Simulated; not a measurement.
# ZrO2 (P2_1/c): single point with PBE

Aim: the single point of ZrO2 with PBE.

Program: an electronic-structure code. These are calculated values, not measurements. Logs are shortened: lines on timing, memory, paths and dates and some standing lists are left out, and cuts for length are marked.

## (1) The structure

Symmetry: P2_1/c, No. 14, monoclinic system. The conventional cell has a = 5.149 Å, b = 5.202 Å, c = 5.323 Å, α = 90.00°, β = 99.16°, γ = 90.00°. Zr (site symmetry 1) is surrounded by 7 O at 2.05 to 2.27 Å. O (site symmetry 1) is surrounded by 3 Zr at 2.05 to 2.16 Å. O (site symmetry 1) has 4 Zr at 2.15 to 2.27 Å as nearest neighbours.

## (2) Single point, PBE

input.yaml reads:

```yaml
crystal:
  lattice:
    - [5.1487, 0.0, 0.0]
    - [0.0, 5.2023, 0.0]
    - [-0.8477618041, 0.0, 5.2551587544]
  atoms:
    - { symbol: Zr, position: [0.2762, 0.4603, 0.709] }
    - { symbol: Zr, position: [0.7238, 0.9603, 0.791] }
    - { symbol: Zr, position: [0.7238, 0.5397, 0.291] }
    - { symbol: Zr, position: [0.2762, 0.0397, 0.209] }
    - { symbol: O, position: [0.0694, 0.1685, 0.8463] }
    - { symbol: O, position: [0.9306, 0.6685, 0.6537] }
    - { symbol: O, position: [0.9306, 0.8315, 0.1537] }
    - { symbol: O, position: [0.0694, 0.3315, 0.3463] }
    - { symbol: O, position: [0.449, 0.7441, 0.9792] }
    - { symbol: O, position: [0.551, 0.2441, 0.5208] }
    - { symbol: O, position: [0.551, 0.2559, 0.0208] }
    - { symbol: O, position: [0.449, 0.7559, 0.4792] }
hamiltonian:
  xc: pbe
  pseudopotentials: { kind: paw }
kpoints:
  mp_grid: { grid: [2, 2, 2] }
scf:
  occupations: { method: fermi_dirac, width: 0.05 }
output:
  forces: true
  stress: true
  eigenvalues: true
```

Potentials or basis: built-in PAW.

On the command line:

```console
dft run input.yaml --threads 2 --pin off --max-ram 5120MiB --backend cpu --events-out ev --progress --plain --runs-dir out
```

The program printed:

```text
Warning: RAYON_NUM_THREADS=2 ignored (pool sized by the plan → 2); use --threads N
Engine: dft, aarch64-unknown-linux-gnu
Pseudopotentials: kind: paw
Pseudopotential: Zr, paw, valence charge 12, recommended cutoff 420 eV (normal), Zr.paw
Pseudopotential: O, paw, valence charge 6, recommended cutoff 420 eV (normal), O.paw
Functional definition: PBE
  parameter kappa = 0.804
  parameter beta = 0.06672455060314922
  exchange = pbe_x(kappa = kappa, mu = beta*pi^2/3)
  correlation = pbe_c(beta = beta)
Crystal: 12 atoms, lattice volume = 140.760 Å³
Basis set: ecut = 420 eV, 2755 PW (Γ), exchange–correlation on 72×72×72 points (8 copies of the dense FFT grid, shifted against one another)
Bands: 60, of which v1, the nominal top of the filled ones, is band 48 counted from 1 (47 counted from 0)
Symmetry: 4 space group operations
Space group: P21/c (ITA 14), of the structure as read, at distance tolerance 5.2e-5 Å
k-points: 8
Non-local potential: Zr, projectors of the file, l = 0: 3, l = 1: 2, l = 2: 2, l = 3: 2
Non-local potential: O, projectors of the file, l = 0: 2, l = 1: 2, l = 2: 1
PAW form: soft (Blöchl's): semilocal exchange-correlation on the pseudo side does not see the compensation charge
PAW one-centre angular grid: Zr, 590 points (default); XC on 64 Gauss nodes
PAW one-centre angular grid: O, 110 points (default); XC on 64 Gauss nodes
Initial density: superposition of atomic densities (neutral atoms: chi_scale 0, normalization atom), corrected by the library's trained network
Initial wavefunctions: pseudopotential atomic-orbital guess
Functional: x = pbe(κ = 0.804, μ = 0.2195149727645171), c = pbe(β = 0.06672455060314922)
SCF iter   1: F=—  HF=-21296.042313 eV  |F-HF|=—  |Δ(HF+E_count)|=         —  Δρ=3.43e-3  dr2=5.20e-3  ethr=1.77e-3  ⟨swp⟩=5.2  Hψ=1834  notcnv=0
preconditioner: auto → Resta (q_TF=auto, 2.560 Å⁻¹)  ε∞=4.1  [insulator: Δε(μ)=3.679 eV  Ē_g=16.703 eV  σ=0.050 eV  W_gap=1.00  n_scr=34 (ndim 8)  ℏωp=29.4 eV  f_vac=0.028  D(μ)=0.00/eV (n_scr^D=0)  ε∞_Penn≈4.1]
SCF iter   2: F=—  HF=-21296.042964 eV  |F-HF|=—  |Δ(HF+E_count)|=   6.51e-4  Δρ=1.80e-3  dr2=1.12e-3  ethr=5.41e-6  ⟨swp⟩=2.0  Hψ=942  notcnv=0  defer=2
SCF iter   3: F=—  HF=-21296.043951 eV  |F-HF|=—  |Δ(HF+E_count)|=   9.87e-4  Δρ=7.10e-4  dr2=3.16e-4  ethr=1.17e-6  ⟨swp⟩=2.0  Hψ=642  notcnv=0
automatic band count: iteration 3 solves 57 bands in place of 60: the levels show a gap, and the empty bands left out lie too high to hold charge; the band table lists the bands solved (type scf.n_extra_bands for more)
SCF iter   4: F=—  HF=-21296.044156 eV  |F-HF|=—  |Δ(HF+E_count)|=   2.05e-4  Δρ=9.04e-5  dr2=6.00e-6  ethr=3.29e-7  ⟨swp⟩=2.2  Hψ=724  notcnv=0
SCF iter   5: F=—  HF=-21296.044126 eV  |F-HF|=—  |Δ(HF+E_count)|=   2.98e-5  Δρ=3.88e-5  dr2=1.61e-6  ethr=6.26e-9  ⟨swp⟩=2.0  Hψ=763  notcnv=0
SCF iter   6: F=—  HF=-21296.044126 eV  |F-HF|=—  |Δ(HF+E_count)|=   1.18e-7  Δρ=1.72e-5  dr2=3.69e-7  ethr=1.68e-9  ⟨swp⟩=2.0  Hψ=685  notcnv=0
SCF iter   7: F=-21296.044126 eV  HF=-21296.044126 eV  |F-HF|=1.90e-8  |Δ(HF+E_count)|=   3.62e-8  Δρ=4.52e-6  dr2=2.87e-8  ethr=1.04e-10  ⟨swp⟩=8.2  Hψ=1668  notcnv=0
SCF 1 converged in 7 iterations: F = -21296.044126 eV  dr2 = 2.87e-8
SCF converged after 7 iterations
Free energy (F): -21296.044126 eV
Harris-Foulkes:  -21296.044126 eV  (|F-HF|=1.90e-8)
Internal energy: -21296.044126 eV  (E = F + TS)
E sigma→0 (E₀):  -21296.044126 eV
Fermi energy:    12.369324 eV
--- Per-component energies (eV) ---
  E_band       = -362.252138
  E_kinetic    = 2751.930101
  E_local      = -5081.399976  (includes V_loc(G=0)·N_el)
  E_nonlocal   = 685.772993
  E_hartree    = 1706.352590
  E_xc         = -1247.478651
  E_vxc        = -1530.687336  (∫ρ·V_xc dr)
  E_paw        = -13076.050840  (= ΣΔE_a)
  E_vpaw       = -600.599316  (= ΣTr[D̂ρ^β])
  E_aug_tail   = 0.019949  (compensation charges beyond the density's cutoff)
  E_ewald      = -7035.190292
  E_smearing   = -0.000000  (= −TS)
  E_closure    = -0.000000  (closes the sum)
  Σ components = -21296.044126   (vs F -21296.044126, Δ=0.00e0)
--- Forces (eV/Å), atoms counted from 1 ---
  atom   1  Zr    -0.01037534    -0.12421814     0.07777370
  atom   2  Zr     0.01037534    -0.12421814    -0.07777370
  atom   3  Zr     0.01037534     0.12421814    -0.07777370
  atom   4  Zr    -0.01037534     0.12421814     0.07777370
  atom   5  O     -0.05094124     0.00813173    -0.06918797
  atom   6  O      0.05094124     0.00813173     0.06918797
  atom   7  O      0.05094124    -0.00813173     0.06918797
  atom   8  O     -0.05094124    -0.00813173    -0.06918797
  atom   9  O     -0.03644401    -0.11290772    -0.03730542
  atom  10  O      0.03644401    -0.11290772     0.03730542
  atom  11  O      0.03644401     0.11290772     0.03730542
  atom  12  O     -0.03644401     0.11290772    -0.03730542
  max |Σ_I F_I| component: 1.39e-17 eV/Å
--- Stress (GPa, compression-positive) ---
        4.825506       0.000000      -0.409957
        0.000000       5.262796       0.000000
       -0.409958       0.000000       4.848584
  P = ⅓ Tr σ = 4.9790 GPa (49.790 kbar)
--- Band table (eV; the first three rows and the last of 8) ---
  k-point 0: bands = ["-37.0013", "-36.9394", "-36.9311", "-36.9310", "-15.6515", "-15.5923", "-15.5834", "-15.2412", "-15.1587", "-15.1028", "-15.0440", "-15.0117", "-14.9740", "-14.9401", "-14.8991", "-14.8216", "-7.0858", "-6.1098", "-5.9467", "-5.8556", "-5.2866", "-5.2090", "-4.9966", "-4.8924", "5.5067", "5.5112", "5.9639", "6.1110", "6.1141", "6.4626", "7.3078", "7.4657", "7.7396", "7.9343", "7.9870", "8.0460", "8.6446", "8.6888", "8.7370", "8.7834", "8.8924", "9.3363", "9.4287", "9.7155", "9.9359", "10.0310", "10.3161", "10.5308", "14.5634", "14.9059", "15.1832", "15.4529", "15.5359", "15.9341", "16.0283", "16.3378", "16.3882"]
  k-point 1: bands = ["-36.9698", "-36.9698", "-36.9317", "-36.9317", "-15.4445", "-15.4445", "-15.4189", "-15.4189", "-15.2467", "-15.2467", "-15.0149", "-15.0149", "-14.9915", "-14.9915", "-14.9340", "-14.9340", "-6.2833", "-6.2833", "-5.9088", "-5.9088", "-5.3292", "-5.3292", "-5.1762", "-5.1762", "6.0177", "6.0177", "6.4593", "6.4593", "6.7826", "6.7826", "7.1173", "7.1173", "7.4793", "7.4793", "7.7619", "7.7619", "8.2034", "8.2034", "8.7073", "8.7073", "9.0340", "9.0340", "9.4991", "9.4991", "9.7766", "9.7766", "10.0721", "10.0721", "14.7886", "14.7886", "15.0702", "15.0702", "15.9904", "15.9904", "16.4761", "16.4761", "16.5819"]
  k-point 2: bands = ["-36.9736", "-36.9736", "-36.9279", "-36.9279", "-15.4781", "-15.4781", "-15.3268", "-15.3268", "-15.2698", "-15.2698", "-15.0775", "-15.0775", "-15.0333", "-15.0333", "-14.8718", "-14.8718", "-6.2353", "-6.2353", "-5.8063", "-5.8063", "-5.4073", "-5.4073", "-5.2349", "-5.2349", "5.8173", "5.8173", "6.3339", "6.3339", "6.7502", "6.7502", "6.9254", "6.9254", "7.2454", "7.2454", "8.0755", "8.0755", "8.5216", "8.5216", "8.9253", "8.9253", "9.2728", "9.2728", "9.5022", "9.5022", "9.7120", "9.7120", "10.1051", "10.1051", "15.0487", "15.0487", "15.4230", "15.4230", "15.7877", "15.7877", "16.0332", "16.0332", "16.5369"]
  k-point 7: bands = ["-36.9585", "-36.9585", "-36.9428", "-36.9428", "-15.6110", "-15.6110", "-15.5614", "-15.5614", "-15.0393", "-15.0393", "-14.9719", "-14.9719", "-14.9590", "-14.9590", "-14.8832", "-14.8832", "-6.3958", "-6.3958", "-6.1518", "-6.1518", "-5.1186", "-5.1186", "-5.0142", "-5.0142", "6.2464", "6.2464", "6.5349", "6.5349", "6.7086", "6.7086", "7.0730", "7.0730", "7.8273", "7.8273", "7.9247", "7.9247", "8.3054", "8.3054", "8.4229", "8.4229", "9.0464", "9.0464", "9.3278", "9.3278", "9.5295", "9.5295", "9.8381", "9.8381", "14.6289", "14.6289", "15.1563", "15.1563", "15.5670", "15.5670", "15.8571", "15.8571", "16.6835"]
```

It took 2 s on 2 threads of Arm Neoverse V1, shared host; peak memory 0.42 GiB.

Results:

```
Free energy            : -21296.0441 eV
Pressure               : 5.0 GPa
Largest force          : 0.147 eV/Å
Band gap on the k mesh : 3.67 eV, indirect (least direct gap 3.74 eV)
```

Forces in eV/Å, atoms in the order of the input:
```
Zr  -0.010 -0.124  0.078
Zr   0.010 -0.124 -0.078
Zr   0.010  0.124 -0.078
Zr  -0.010  0.124  0.078
O   -0.051  0.008 -0.069
O    0.051  0.008  0.069
O    0.051 -0.008  0.069
O   -0.051 -0.008 -0.069
O   -0.036 -0.113 -0.037
O    0.036 -0.113  0.037
O    0.036  0.113  0.037
O   -0.036  0.113 -0.037
```

Caveat: the k mesh is coarse (spacing up to 0.62 Å⁻¹), so the values aren't converged; the pressure holds a Pulay correction of +0.7 GPa for the finite cutoff. A k mesh can miss the band edges.
